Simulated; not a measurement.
# SrSi: uniaxial strain along c

The task here is to estimate one member of a computed series from the others.

Computed with an electronic-structure code (DFT r2SCAN, scalar-relativistic, plane waves, PAW, unless a step's input says otherwise).

## The system as given

It takes space group Cmcm (No. 63, orthorhombic). Conventional cell: a = 4.830 Å, b = 11.330 Å, c = 4.040 Å, α = 90.00°, β = 90.00°, γ = 90.00°. Sr (site symmetry m2m) has 7 Si at 3.26 to 3.36 Å in its first shell of neighbours. Around Si (site symmetry m2m) lie 2 Si at 2.51 Å and 7 Sr at 3.26 to 3.36 Å.

Coordinates:

```cif
data_structure
_symmetry_space_group_name_H-M 'P 1'
_symmetry_Int_Tables_number 1
_cell_length_a 6.1583
_cell_length_b 6.1583
_cell_length_c 4.0400
_cell_angle_alpha 90.000
_cell_angle_beta 90.000
_cell_angle_gamma 133.823
_cell_volume 110.54
loop_
_atom_site_label
_atom_site_type_symbol
_atom_site_fract_x
_atom_site_fract_y
_atom_site_fract_z
_atom_site_occupancy
Sr1 Sr 0.64000 0.36000 0.75000 1
Sr2 Sr 0.36000 0.64000 0.25000 1
Si1 Si 0.93400 0.06600 0.75000 1
Si2 Si 0.06600 0.93400 0.25000 1
```

Source of the structure: the Crystallography Open Database.

Set-up of the first run:

(A quick probe on a coarse mesh, which set the mesh and smearing, is not shown.)

File input.yaml:

```yaml
crystal:
  lattice:
    - [2.415, -5.665, 0.0]
    - [2.415, 5.665, 0.0]
    - [0.0, 0.0, 4.04]
  atoms:
    - { symbol: Sr, position: [0.64, 0.36, 0.75] }
    - { symbol: Sr, position: [0.36, 0.64, 0.25] }
    - { symbol: Si, position: [0.934, 0.066, 0.75] }
    - { symbol: Si, position: [0.066, 0.934, 0.25] }
basis:
  ecutwfc: 500
kpoints:
  mp_grid: { grid: [10, 10, 10] }
hamiltonian:
  xc: r2scan
scf:
  occupations: { method: gaussian, width: 0.1 }
output:
  forces: true
  stress: true
  eigenvalues: true
relax:
  adjacent_minimum: "off"
  f_tol: 0.005
  max_steps: 80
  cell: { stress_tol: 0.05 }
```

Launch:

```
$ dft run input.yaml --threads 1 --pin off --max-ram 2560MiB --backend cpu --events-out ev --progress --plain --runs-dir out
```

Among the steps run: The relaxation; The unstrained reference; At -1.5 %; Strain +1.5 %; Strain -3.0 %; Strain +3.0 %; Strain -4.5 %; Strain +4.5 %.

One table of the session follows, with a row left open; its other results are not shown here.

It belongs to the step «Energy and stress against strain (a metal throughout)». Lengths are those of the vectors of the cell that was run; stresses in GPa:

| strain (%) | ΔE (meV/atom) | a (Å) | b (Å) | c (Å) |
| --- | --- | --- | --- | --- |
| -4.5 | 18.5 | 4.878 | 11.413 | 3.871 |
| -3.0 | 8.0 | 4.862 | 11.380 | 3.932 |
| -1.5 | ? | ? | ? | ? |
| +0.0 | 0.0 | 4.829 | 11.313 | 4.053 |
| +1.5 | 1.8 | 4.814 | 11.282 | 4.114 |
| +3.0 | 6.7 | 4.799 | 11.247 | 4.175 |
| +4.5 | 14.2 | 4.785 | 11.210 | 4.236 |

**Question.** Estimate the row for strain (%) = -1.5.

Worked estimate for «ΔE (meV/atom)». A straight line through the neighbours (-3.0, 8.0) and (0.0, 0.0) gives 8.0 + (0.0 − 8.0) × (-1.5 + 3.0) / (0.0 + 3.0) = 4.0; a parabola fitted to 4 rows on both sides gives 2.0.

As computed: ΔE (meV/atom): 2.0; a (Å): 4.845; b (Å): 11.347; c (Å): 3.992. In «ΔE (meV/atom)» the line misses by +2.0 and the parabola by 0.0.

ΔE is over the unstrained cell. Stress in GPa, positive in compression, on the Cartesian axes of the input. 

Wall times with 4 to 8 atoms in the input: r2SCAN single point (2 runs), 8.3 to 80 s each; r2SCAN cell relaxation (7 runs), 3.6 to 7 min each. They ran on one thread of Intel Xeon at 2.7 GHz. The times give a sense of scale, and aren't a controlled comparison. The hosts were shared, so the times are rough. The program was a development build.
